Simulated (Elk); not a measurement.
HgTe: band structure with PBEsol

HgTe:

```
Hg Te
1.0
     2.99252   -3.46693    0.00000
     2.99252    3.46693    0.00000
     0.00000    0.00000    5.79816
Hg Te
2 2
Direct
  0.65695 0.34305 0.25000
  0.34305 0.65695 0.75000
  0.21519 0.78481 0.25000
  0.78481 0.21519 0.75000
```

Measurements of this composition are mostly on another form, of space group No. 216.

- Program: Elk 11.2.3 (patched build)
- Task: band structure
- Functional: PBEsol
- Potentials or basis: APW+lo
- rgkmax: 8
- k mesh: 6 × 6 × 5
- Occupations: fermi-dirac, width 0.05 eV
- Spin: no spin polarisation
- Band path: G-X-S-R-A-Z-G-Y-X1-A1-T-Y
- tasks: [0, 21]
- Muffin-tin radii: Te 2.58, Hg 2.77 bohr
- gmaxvr: 14
- lmaxapw: 10
- lmaxo: 10
- nrmtscf: 1.5
- nempty: 8
- epspot: 1e-06
- epsengy: 1e-05
- maxscl: 120
- tforce: yes

The largest force is 0.187 eV/Å and the band gap along the path is none (metal or under the smearing width). The density of states at the Fermi level is 1.53 states/eV per cell.

Forces on the atoms (eV/Å):
```
Hg   0.000 -0.003  0.000
Hg   0.000  0.003  0.000
Te   0.000 -0.187  0.000
Te   0.000  0.187  0.000
```

Levels at the corners of the path, in eV from the Fermi level:
| point | band 32 | band 33 | band 34 | band 35 | band 36 | band 37 |
| --- | --- | --- | --- | --- | --- | --- |
| Γ | -2.44 | -0.94 | -0.40 | -0.32 | -0.03 | 4.15 |
| X | -1.93 | -1.79 | -1.47 | -1.47 | -0.49 | 3.35 |
| S | -1.84 | -0.76 | -0.45 | 1.48 | 2.52 | 2.97 |
| R | -0.81 | 0.30 | 0.30 | 1.97 | 1.97 | 3.82 |
| A | -3.11 | -2.20 | -2.20 | 2.17 | 2.17 | 5.33 |
| Z | -1.74 | -1.17 | -1.17 | 1.49 | 1.49 | 4.85 |
| Γ | -2.44 | -0.94 | -0.40 | -0.32 | -0.03 | 4.15 |
| Y | -1.87 | -1.71 | -1.70 | -1.66 | -1.34 | 3.31 |
| X1 | -1.93 | -1.79 | -1.47 | -1.47 | -0.49 | 3.35 |
| A1 | -3.11 | -2.20 | -2.20 | 2.17 | 2.17 | 5.33 |
| T | -3.03 | -2.86 | -2.86 | 2.13 | 2.13 | 5.62 |
| Y | -1.87 | -1.71 | -1.70 | -1.66 | -1.34 | 3.31 |

Run time: 77 s on 4 threads of Arm Neoverse V2, on a shared host, peak memory 0.5 GiB.

Caveat: spin-orbit coupling is left out, which moves the levels of the heavy elements; forces at this basis size can be off by some per cent; some core charge leaks from the spheres.
